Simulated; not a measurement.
The system is YNiC2.

```
Y Ni C
1.0
     3.61052    0.00000    0.00000
     0.00000    2.24280    2.99123
     0.00000   -2.24280    2.99123
Y Ni C
1 1 2
Cartesian
  0.0000 0.0000 0.0188
  1.8053 0.0000 3.6698
  1.8053 -0.6846 1.8140
  1.8053 0.6846 1.8140
```

The cell is a database's computed one.

```yaml
Program: an electronic-structure code
Task: relaxation of cell and atoms
Functional: RPBE
Potentials_or_basis: built-in PAW
Cutoff: "420 eV (not typed: the program's choice for these potentials)"
k_mesh: 7 × 8 × 8
Occupations: fermi-dirac, width 0.05 eV
Spin: collinear spin, ferromagnetic start
Starting_moments: "[0.0, 1.0, 0.0, 0.0] μB"
```

At the start: volume 12.11 Å³/atom.

Task: How do energy, volume and symmetry change on relaxing?

Result: It ends after 9 steps and the volume is 12.52 Å³/atom (+3.4 %); space group Amm2 (No. 38, to 0.05 Å); moment 0.00 μB per cell.

Step by step:
```csv
step,energy change (eV),largest force (eV/Å),volume (Å³)
1,0.0000,0.1781,48.44
2,-0.0139,0.1427,50.58
3,-0.0278,0.0673,50.05
4,-0.0281,0.0387,50.04
5,-0.0281,0.0543,50.07
6,-0.0282,0.0032,50.06
7,-0.0305,0.0028,50.06
8,-0.0305,0.0005,50.08
9,-0.0305,0.0005,50.08
```

Final structure:
```yaml
crystal:
  lattice:
    - [3.63962, 0.00000, 0.00000]
    - [0.00000, 2.27312, 3.02684]
    - [0.00000, -2.27312, 3.02684]
  atoms:
    - { symbol: Y, position: [0.00000, 0.00291, 0.00291] }
    - { symbol: Ni, position: [0.50000, 0.61433, 0.61433] }
    - { symbol: C, position: [0.50000, 0.15151, 0.45426] }
    - { symbol: C, position: [0.50000, 0.45426, 0.15151] }
```

Caveat: the plane-wave basis is chosen anew once the cell has moved, so the energies of steps on either side of that aren't comparable; the PAW data sets come from PBE, with cores solved anew for the run's functional, which leaves a small shift of forces and pressure; the starting moments weren't kept.

The RPBE cell relaxation behind this (4 atoms in its input) took 90 s of wall time on 2 threads of Intel Xeon 6975P-C (Granite Rapids), with a peak memory of 0.56 GiB. Command: `dft run input.yaml --threads 2 --pin off --max-ram 5632MiB --backend cpu --events-out ev --progress --plain --runs-dir out`. The host was shared, and the program was a development build.
